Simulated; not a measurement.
A run of the program is set up as follows.

The input input.yaml:

```yaml
crystal:
  lattice:
    - [-2.1990276831, 2.1990276831, 5.1545536851]
    - [2.1990276831, -2.1990276831, 5.1545536851]
    - [2.1990276831, 2.1990276831, -5.1545536851]
  atoms:
    - { symbol: Pd, position: [0.25, 0.75, 0.5] }
    - { symbol: Pd, position: [0.75, 0.25, 0.5] }
    - { symbol: Sr, position: [0.0, 0.0, 0.0] }
    - { symbol: As, position: [0.37620722, 0.37620722, 0.0] }
    - { symbol: As, position: [0.62379278, 0.62379278, 0.0] }
hamiltonian:
  xc: blyp
  pseudopotentials: { kind: paw }
kpoints:
  mp_grid: { grid: [9, 9, 9] }
scf:
  occupations: { method: fermi_dirac, width: 0.05 }
output:
  forces: true
  stress: true
  write_density: true
  write_potential: true
  elf: true
  volumetric_format: npy
relax:
  f_tol: 0.01
  max_steps: 40
  cell: { stress_tol: 0.05 }
```

Potentials or basis: built-in PAW.

Run with:

```sh
$ dft run input.yaml --threads 2 --pin off --max-ram 5632MiB --backend cpu --events-out ev --progress --plain --runs-dir out
```

Problem. Predict the relaxed volume.

Solution. 21.89 Å³/atom.

Problem. Estimate the relaxed cell.

Solution. a = 6.172 Å, b = 6.172 Å, c = 6.172 Å, α = 136.64°, β = 136.64°, γ = 63.00°.

Problem. What does it give for the space group after relaxing (to 0.05 Å)?

Solution. I4/mmm (No. 139).

Problem. Estimate the band gap on the k mesh.

Solution. None (metal or under the smearing width).

The path:
```csv
step,energy change (eV),largest force (eV/Å),volume (Å³)
1,0.0000,0.1870,99.70
2,-0.2091,0.1534,110.81
3,-0.2154,0.0666,109.59
4,-0.2161,0.0130,109.38
5,-0.2161,0.0005,109.47
6,-0.2182,0.0005,109.47
```

Caveat: the plane-wave basis is chosen anew once the cell has moved, so the energies of steps on either side of that aren't comparable; the PAW data sets come from PBE, with cores solved anew for the run's functional, which leaves a small shift of forces and pressure.

Cost: the BLYP cell relaxation behind this (5 atoms in its input) took 18 s (wall time) on 2 threads of AMD EPYC 9R45 (Zen 5), with a peak memory of 0.72 GiB. The host was shared, so the time is rough. The program was a development build.
